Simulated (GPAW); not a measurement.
Crystal: Os.

```xyz
2
Lattice="2.7341 0.0000 0.0000 -1.3671 2.3678 0.0000 0.0000 0.0000 4.3197" Properties=species:S:1:pos:R:3 pbc="T T T"
Os    1.3671    0.7893    3.2398
Os    0.0000    1.5785    1.0799
```

| Item | Value |
| --- | --- |
| Program | GPAW 26.7.0 |
| Task | relaxation of cell and atoms |
| Functional | r2SCAN |
| Dispersion | D3(BJ) |
| Potentials or basis | GPAW PAW data sets (gpaw-data 1.2.1) |
| Cutoff | 600 eV |
| Basis | pw |
| k mesh | 8 × 8 × 5 |
| Occupations | fermi-dirac, width 0.05 eV |
| Spin | no spin polarisation |

At the start: pressure -5.2 GPa; volume 13.98 Å³/atom.

Problem. Where does the relaxation end?

Solution. Over 6 steps the energy falls by 2.9 meV/atom and the volume is 13.79 Å³/atom (-1.4 %); space group P6_3/mmc (No. 194, to 0.05 Å).

Step by step:
```tsv
step	energy change (eV)	largest force (eV/Å)	pressure (GPa)	volume (Å³)
1	0.0000	0.0008	-5.16	27.96
2	-0.0045	0.0002	-2.44	27.78
3	-0.0051	0.0007	1.73	27.50
4	-0.0053	0.0004	1.49	27.52
5	-0.0055	0.0003	1.05	27.55
6	-0.0057	0.0002	0.46	27.58
```

Final structure:
```yaml
crystal:
  lattice:
    - [2.72275, 0.00000, 0.00000]
    - [-1.36138, 2.35797, 0.00000]
    - [0.00000, 0.00000, 4.29647]
  atoms:
    - { symbol: Os, position: [0.66667, 0.33333, 0.75000] }
    - { symbol: Os, position: [0.33333, 0.66667, 0.25000] }
```

Caveat: the real-space grid changes only in steps as the cell moves; the PAW data sets were made with another functional, which shifts forces and pressure a little; pairwise dispersion overbinds metals, which lowers pressure and volume.

Run time: the r2SCAN+D3(BJ) cell relaxation behind this (2 atoms in its input) needed 4.9 min (wall time) on one thread of Arm Neoverse V1. The host was shared, so the time is rough.
